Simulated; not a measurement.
Varying the input for NiHg4

All trials start from this input:

```yaml
crystal:
  lattice:
    - [-3.0471209603, 3.0471209603, 3.0471209603]
    - [3.0471209603, -3.0471209603, 3.0471209603]
    - [3.0471209603, 3.0471209603, -3.0471209603]
  atoms:
    - { symbol: Ni, position: [0.0, 0.0, 0.0], spin: 2.0 }
    - { symbol: Hg, position: [0.0, 0.0, 0.5] }
    - { symbol: Hg, position: [0.5, 0.0, 0.0] }
    - { symbol: Hg, position: [0.5, 0.5, 0.5] }
    - { symbol: Hg, position: [0.0, 0.5, 0.0] }
basis:
  ecutwfc: 420
kpoints:
  mp_grid: { grid: [4, 4, 4] }
hamiltonian:
  xc: pbe
scf:
  occupations: { method: gaussian, width: 0.1 }
  lower_state_search: "off"
output:
  forces: true
  stress: true
  eigenvalues: true
  populations: true
magnetization:
  spin_polarized: true
```

Command:

```bash
dft run input.yaml --threads 1 --pin off --max-ram 1331MiB --backend cpu --events-out ev --progress --plain --runs-dir out
```

The run converges in 16 SCF iterations on 8 irreducible k-points: pressure 2.09 GPa, no gap, cell moment 0.00 μB. It warns that the starting moments were lost.

These settings were drawn at random to show what each does; none of the numbers is a converged property of the crystal. Each trial's input is given as a difference from the reference's; energies are extrapolated to zero smearing where there is one, and pressure is positive in compression.

Question: Trial 1:

```diff
 crystal:
   atoms:
-    - { symbol: Ni, position: [0.0, 0.0, 0.0], spin: 2.0 }
+    - { symbol: Ni, position: [0.0, 0.0, 0.0], spin: -0.1 }
 kpoints:
-  mp_grid: { grid: [4, 4, 4] }
+  mp_grid: { grid: [1, 1, 1] }
 scf:
+  max_iter: 2
+  convergence: { accept_max_iter: true }
```

What happens?

Answer: It warns that the printed bands weren't solved further after the SCF. The run stops unconverged after 2 SCF iterations (the limit was accepted, so it prints numbers of an unconverged density).

Next try, with these keys changed back:

```diff
 scf:
-  max_iter: 2
-  convergence: { accept_max_iter: true }
+  max_iter: 69
```

The run converges in 18 SCF iterations on 1 irreducible k-point: energy 3.32 eV per atom above the reference, pressure 14.60 GPa, gap on the sampled k-points 0.67 eV (the reference is a metal, so it comes from the sampling or the changed settings), cell moment 0.00 μB. It warns that the starting moments were lost.

Question: Trial 2:

```diff
 crystal:
   atoms:
-    - { symbol: Ni, position: [0.0, 0.0, 0.0], spin: 2.0 }
+    - { symbol: Ni, position: [0.0, 0.0, 0.0] }
 basis:
+  ecutrho_ratio: 8
 kpoints:
-  mp_grid: { grid: [4, 4, 4] }
+  mp_grid: { kspacing: 0.93 }
 hamiltonian:
-  xc: pbe
+  xc: pw92
+  hubbard: { sites: [{ species: Hg, l: d, u_eff: 0.71 }] }
 scf:
-  lower_state_search: "off"
+  eigensolver: { real_solve: false }
+  max_iter: 98
 output:
-  populations: true
-magnetization:
-  spin_polarized: true
```

How does this run end?

Answer: The run converges in 16 SCF iterations on 3 irreducible k-points: pressure -2.98 GPa, no gap. It warns that the count of filled bands differs between k-points. Under a U the state reached may not be the lowest.

Question: Trial 3:

```diff
 crystal:
   atoms:
-    - { symbol: Ni, position: [0.0, 0.0, 0.0], spin: 2.0 }
+    - { symbol: Ni, position: [0.0, 0.0, 0.0] }
 basis:
-  ecutwfc: 420
+  ecutwfc: "27 Ry"
+  ecutrho_ratio: 4
 kpoints:
-  mp_grid: { grid: [4, 4, 4] }
+  mp_grid: { grid: [1, 1, 1], shift: [0, 0, 0.5] }
 hamiltonian:
-  xc: pbe
+  xc: pbesol
 scf:
-  occupations: { method: gaussian, width: 0.1 }
-  lower_state_search: "off"
+  occupations: { method: fermi_dirac, width: 0.064 }
+  lower_state_search: standard
+  n_extra_bands: 1
 output:
-  populations: true
-magnetization:
-  spin_polarized: true
```

What does the program give?

Answer: The run converges in 16 SCF iterations on 1 irreducible k-point: pressure -1.62 GPa. It warns that the cutoff lies under the recommended one, 420 eV for these potentials.

Question: Trial 4 (volume scaled):

```diff
 crystal:
   lattice:
-    - [-3.0471209603, 3.0471209603, 3.0471209603]
-    - [3.0471209603, -3.0471209603, 3.0471209603]
-    - [3.0471209603, 3.0471209603, -3.0471209603]
+    - [-2.9211128198, 2.9211128198, 2.9211128198]
+    - [2.9211128198, -2.9211128198, 2.9211128198]
+    - [2.9211128198, 2.9211128198, -2.9211128198]
   atoms:
-    - { symbol: Ni, position: [0.0, 0.0, 0.0], spin: 2.0 }
+    - { symbol: Ni, position: [0.0, 0.0, 0.0] }
-basis:
-  ecutwfc: 420
+basis: {}
 kpoints:
-  mp_grid: { grid: [4, 4, 4] }
+  mp_grid: { grid: [1, 1, 1] }
 hamiltonian:
+  hubbard: { sites: [{ species: Hg, l: d, u: 6.1, j: 0.39 }] }
 scf:
-  lower_state_search: "off"
+  n_extra_bands: 2
 output:
-  populations: true
-magnetization:
-  spin_polarized: true
```

What does the program give?

Answer: The run converges in 15 SCF iterations on 1 irreducible k-point: pressure 38.13 GPa, gap on the sampled k-points 0.68 eV (the reference is a metal, so it comes from the sampling or the changed settings).

Question: Trial 5:

```diff
 crystal:
   atoms:
-    - { symbol: Ni, position: [0.0, 0.0, 0.0], spin: 2.0 }
+    - { symbol: Ni, position: [0.0, 0.0, 0.0] }
 basis:
+  ecutrho_ratio: 10
 kpoints:
-  mp_grid: { grid: [4, 4, 4] }
+  mp_grid: { grid: [2, 2, 2] }
 scf:
-  lower_state_search: "off"
 output:
-  populations: true
+  dos: {}
```

What happens?

Answer: The run converges in 19 SCF iterations on 3 irreducible k-points: energy 233 meV per atom above the reference, pressure 4.11 GPa, no gap, cell moment 0.78 μB. It warns that no starting moments were given.

Question: Trial 6 (atoms moved):

```diff
 crystal:
   atoms:
-    - { symbol: Ni, position: [0.0, 0.0, 0.0], spin: 2.0 }
-    - { symbol: Hg, position: [0.0, 0.0, 0.5] }
-    - { symbol: Hg, position: [0.5, 0.0, 0.0] }
-    - { symbol: Hg, position: [0.5, 0.5, 0.5] }
-    - { symbol: Hg, position: [0.0, 0.5, 0.0] }
+    - { symbol: Ni, position: [0.0361895352, 0.1129677845, 0.0616143383] }
+    - { symbol: Hg, position: [-0.0591307961, -0.0249718362, 0.4891512378] }
+    - { symbol: Hg, position: [0.3744195283, -0.0471386246, -0.0185029182] }
+    - { symbol: Hg, position: [0.4765748882, 0.4716425248, 0.5363405059] }
+    - { symbol: Hg, position: [0.0744849588, 0.5134307386, -0.0448213956] }
 basis:
-  ecutwfc: 420
+  ecutwfc: 230
 kpoints:
-  mp_grid: { grid: [4, 4, 4] }
+  mp_grid: { grid: [2, 2, 2] }
 hamiltonian:
-  xc: pbe
+  xc: blyp
 scf:
-  lower_state_search: "off"
+  mixing: { ndim: 12, globalisation: backtrack }
+  max_iter: 91
 output:
-  populations: true
-magnetization:
-  spin_polarized: true
```

What happens?

Answer: The run converges in 13 SCF iterations on 8 irreducible k-points: pressure 26.96 GPa (unreliable at so low a cutoff), largest force 10.031 eV/Å (unreliable too), no gap. It warns that the cutoff lies under the recommended one, 420 eV for these potentials. Forces of BLYP on these PAW sets can be off by 10 %.

Question: Trial 7:

```diff
 crystal:
   atoms:
-    - { symbol: Ni, position: [0.0, 0.0, 0.0], spin: 2.0 }
+    - { symbol: Ni, position: [0.0, 0.0, 0.0] }
 basis:
-  ecutwfc: 420
+  ecutwfc: 630
 kpoints:
-  mp_grid: { grid: [4, 4, 4] }
+  mp_grid: { kspacing: 1.3 }
 scf:
-  lower_state_search: "off"
 output:
-  populations: true
-magnetization:
-  spin_polarized: true
```

What happens?

Answer: The run converges in 11 SCF iterations on 3 irreducible k-points: energy 243 meV per atom above the reference, pressure 4.55 GPa, no gap.

Question: Trial 8:

```diff
 crystal:
   atoms:
-    - { symbol: Ni, position: [0.0, 0.0, 0.0], spin: 2.0 }
+    - { symbol: Ni, position: [0.0, 0.0, 0.0] }
 basis:
-  ecutwfc: 420
+  ecutwfc: 240
 scf:
-  lower_state_search: "off"
 output:
-  populations: true
-magnetization:
-  spin_polarized: true
```

How does this run end?

Answer: The run converges in 11 SCF iterations on 8 irreducible k-points: energy 2.44 eV per atom above the reference, pressure 3.56 GPa (unreliable at so low a cutoff), no gap. It warns that the cutoff lies under the recommended one, 420 eV for these potentials.

Timing: 10 timed runs behind this (inputs of 5 atoms; 1 unconverged or failed) lasted 1.3 to 15 s of wall time each (median 3.3 s), on one thread (processor not recorded). Among them: PBEsol single point, 2.3 s; PBE+U single point, 2.6 s; BLYP single point, 3.8 s; PBE single point (5 runs), 2.5 to 15 s each. This isn't a like-for-like benchmark. The program was a development build.
